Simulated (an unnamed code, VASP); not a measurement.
**Two plane-wave programs on TaS2**

Contents of INCAR:

```
PREC     = Accurate       # precision mode
ENCUT    = 520            # plane-wave cutoff, eV
EDIFF    = 1E-6           # SCF threshold, eV
ISMEAR   = 0              # smearing method
SIGMA    = 0.028999999999999998 # smearing width, eV
LREAL    = F              # projectors in reciprocal space
LASPH    = T              # aspherical terms in the spheres
NELM     = 100            # most SCF steps
ALGO     = Normal         # electronic algorithm
ISIF     = 2              # what is computed and relaxed
LWAVE    = F              # write WAVECAR
LCHARG   = F              # write CHGCAR
GGA      = PE             # functional
```

The input KPOINTS:

```
regular mesh
0
Gamma
  9 9 5
```

File POSCAR:

```
TaS2
1.0
    3.3500000000      0.0000000000      0.0000000000
   -1.6750000000      2.9011851027      0.0000000000
    0.0000000000      0.0000000000      5.8600000000
Ta S
1 2
Direct
    0.0000000000      0.0000000000      0.0000000000
    0.6666666667      0.3333333333      0.7500000000
    0.3333333333      0.6666666667      0.2500000000
```

input.yaml

```yaml
crystal:
  lattice:
    - [3.35, 0.0, 0.0]
    - [-1.675, 2.9011851027, 0.0]
    - [0.0, 0.0, 5.86]
  atoms:
    - { symbol: Ta, position: [0.0, 0.0, 0.0] }
    - { symbol: S, position: [0.6666666667, 0.3333333333, 0.75] }
    - { symbol: S, position: [0.3333333333, 0.6666666667, 0.25] }
hamiltonian:
  xc: pbe
  pseudopotentials: { kind: paw }
kpoints:
  mp_grid: { grid: [9, 9, 5] }
scf:
  occupations: { method: gaussian, width: 0.029 }
output:
  forces: true
  stress: true
  eigenvalues: true
```

Alike in both runs: task single point; functional PBE; k mesh 9 × 9 × 5; occupations gaussian, width 0.029 eV; no spin polarisation.

```csv
,VASP,unnamed code
version,VASP 6.6.1,unnamed code
potentials or method,"VASP PAW PBE potentials, release 64 (Ta_pv, S)",unnamed-code PAW
plane-wave cutoff (eV),520,420
valence electrons in the cell,23,25
```

|  | VASP | unnamed code | unnamed code less VASP |
| --- | --- | --- | --- |
| gap on the k mesh at the Fermi level (eV) | none | none | - |
| pressure (GPa) | 9.1 | 9.1 | 0.00 |
| largest component of the traceless stress (GPa) | 3.40 | 3.33 | -0.069 |
| rms of the force components (eV/Å) | 0.594 | 0.588 | -0.0058 |

Atom by atom the forces differ by 0.006 eV/Å (rms over components). A gap of «none» marks a metal or a gap that the smearing closes. The two sets of potentials don't hold the same shells in valence.

Caveats: this functional lacks dispersion, which binds the layers, so the pressure and a relaxed spacing across them are unreliable; forces of over 1 eV/Å show positions far from the minimum, so gaps and moduli don't describe the material at rest. Spin-orbit coupling is left out, which matters for the levels of Ta.

Cost of the runs:

|  | VASP | unnamed code |
| --- | --- | --- |
| wall time | not given | 6.4 s |
| run on | 1 core | 2 threads |
| processor | Intel Xeon Platinum 8488C (Sapphire Rapids) | Intel Xeon at 2.5 GHz (Skylake/Cascade Lake) |
| launch command | `mpirun -np 1 vasp_std > vasp.out` | `dft run input.yaml --threads 2 --pin off --max-ram 5632MiB --backend cpu --events-out ev --progress --plain --runs-dir out` |

Each time is that of a single run on a shared host, so it is rough. A time includes anything else that the run computed. The unnamed code was a development build. These times show the scale of the cost.
